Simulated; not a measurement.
Relaxed sheet of NiO₂:

```yaml
crystal:
  lattice:
    - [2.81117, 0.00000, 0.00000]
    - [-1.40559, 2.43454, 0.00000]
    - [0.00000, 0.00000, 29.76633]
  periodic: [true, true, false]
  atoms:
    - { symbol: O, position: [0.99663, 0.99327, 0.46823] }
    - { symbol: Ni, position: [0.32997, 0.65993, 0.50000] }
    - { symbol: O, position: [0.66330, 0.32659, 0.53177] }
```

These are results of DFT PBE+D3(BJ), scalar-relativistic, plane waves, PAW, not measurements. Plane waves to 420 eV, a k mesh through Γ of 12×12×1 on the computed 3-atom cell and Gaussian smearing (0.02 eV); no spin polarisation. The sheet is isolated along c (Coulomb cut-off).

Atoms relax at each strain; stress is positive in compression. Unstrained: gap 1.32 eV, thickness 1.891 Å.

Q: How does it respond to biaxial strain of -4, -2, +2, +4, +7 %?

A:
```csv
strain (%),ΔE (meV/cell),σxx (N/m),σyy (N/m),gap,thickness (Å)
-4,130.1,8.23,8.23,1.54 eV,1.995
-2,31.3,3.83,3.83,1.43 eV,1.941
+2,29.5,-3.30,-3.30,1.21 eV,1.843
+4,112.9,-6.11,-6.11,1.10 eV,1.795
+7,326.1,-9.48,-9.48,0.91 eV,1.724
```

Time and hardware: 7 of the runs behind this (inputs of 3 atoms) needed 7.2 to 27 s of wall time each (median 9.5 s), on 2 threads of Intel Xeon 6975P-C (Granite Rapids) or Intel Xeon Platinum 8259CL (Skylake/Cascade Lake). The hosts were shared, and the program was a development build.
